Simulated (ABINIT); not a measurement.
Crystal: MnPt.

```
CELL_PARAMETERS angstrom
2.83000 0.00000 0.00000
0.00000 2.83000 0.00000
0.00000 0.00000 3.66000
ATOMIC_POSITIONS crystal
Pt 0.50000 0.50000 0.50000
Mn 0.00000 0.00000 0.00000
```

Base run:

```yaml
Program: ABINIT 10.8.3 (patched build)
Functional: PBE
Potentials_or_basis: SPMS NC PBE v1.0
Cutoff: 1088 eV
k_mesh: 7 × 7 × 6
Occupations: fermi-dirac, width 0.05 eV
Spin: collinear spin, ferromagnetic start
Starting_moments: "[0.0, 4.0] μB"
```

Its results: band gap on the k mesh none (metal or under the smearing width); pressure 6.3 GPa; net moment 4.33 μB per cell; site moments Pt +0.39; Mn +3.67 μB.

**Question.** The run is repeated on the same cell with these changes: potentials or basis from SPMS NC PBE v1.0 to JTH PAW PBE v2.0; cutoff from 1088 eV to 707 eV; valence electrons from 33 to 25. What comes out?

**Answer.** Band gap on the k mesh none (metal or under the smearing width); pressure 5.7 GPa; net moment 4.25 μB per cell; site moments Pt +0.38; Mn +3.67 μB.

Cost: of two timed runs behind this (PBE single point; inputs of 2 atoms), the shorter needed 1.8 min of wall time and the longer 3.3 min, on one thread of Arm Neoverse V1. Launch command: `abinit run.abi > log 2>&1`. The hosts were shared with other jobs, which can slow a run.
